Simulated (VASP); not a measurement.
## BePd: relaxation of cell and atoms with PBEsol

The system is BePd.

```
CELL_PARAMETERS angstrom
2.81300 0.00000 0.00000
0.00000 2.81300 0.00000
0.00000 0.00000 2.81300
ATOMIC_POSITIONS crystal
Be 0.00000 0.00000 0.00000
Pd 0.50000 0.50000 0.50000
```

| Quantity | Value |
| --- | --- |
| Program | VASP 6.6.1 |
| Task | relaxation of cell and atoms |
| Functional | PBEsol |
| Potentials or basis | VASP PAW PBE potentials, release 64 (Be, Pd) |
| Cutoff | 600 eV |
| k mesh | 14 × 14 × 14 |
| Occupations | gaussian, width 0.1 eV |
| Spin | no spin polarisation |
| Dipole correction | no |
| Further INCAR settings | ALGO = Normal; EDIFF = 1e-07; IBRION = 2; EDIFFG = -0.005; NSW = 100; ISIF = 3 |

| Quantity | Value |
| --- | --- |
| Relaxed volume | 10.95 Å³/atom |
| Relaxed cell | a = 2.798 Å, b = 2.798 Å, c = 2.798 Å, α = 90.00°, β = 90.00°, γ = 90.00° |
| Space group after relaxing (to 0.05 Å) | Pm-3m (No. 221) |
| Energy gained by relaxing | 1.7 meV/atom |
| Ionic steps | 3 |
| Pressure after relaxing | 0.0 GPa |
| Band gap on the k mesh | none (metal or under the smearing width) |

Step by step:
| step | energy change (eV) | largest force (eV/Å) | pressure (GPa) | volume (Å³) |
| --- | --- | --- | --- | --- |
| 1 | 0.0000 | 0.0000 | -2.97 | 22.26 |
| 2 | -0.0008 | 0.0000 | 2.76 | 21.60 |
| 3 | -0.0033 | 0.0000 | 0.01 | 21.90 |

Final structure:
```cif
data_structure
_symmetry_space_group_name_H-M 'P 1'
_symmetry_Int_Tables_number 1
_cell_length_a 2.7980
_cell_length_b 2.7980
_cell_length_c 2.7980
_cell_angle_alpha 90.000
_cell_angle_beta 90.000
_cell_angle_gamma 90.000
_cell_volume 21.90
loop_
_atom_site_label
_atom_site_type_symbol
_atom_site_fract_x
_atom_site_fract_y
_atom_site_fract_z
_atom_site_occupancy
Be1 Be 0.00000 0.00000 0.00000 1
Pd1 Pd 0.50000 0.50000 0.50000 1
```

Levels at points of the mesh, in eV from the Fermi level:
```csv
k point,band 3,band 4,band 5,band 6,band 7,band 8,band 9,band 10
"(0.00, 0.00, 0.00)",-5.72,-2.36,-2.36,-2.36,5.40,5.40,5.40,14.40
"(0.50, 0.00, 0.00)",-4.76,-3.95,-3.95,-2.22,0.00,10.35,10.35,11.41
"(0.50, 0.50, 0.00)",-3.41,-3.41,-1.92,-1.92,-1.30,5.55,6.19,8.87
"(0.50, 0.50, 0.50)",-6.53,-1.22,-1.22,4.84,5.61,5.61,5.61,6.83
```

It took 25 s on 1 thread of Intel(R) Xeon(R) Platinum 8559C (Emerald Rapids) (shared host), peak memory 0.17 GiB.

Caveat: the PAW data sets were made with another functional, which shifts forces and pressure a little.
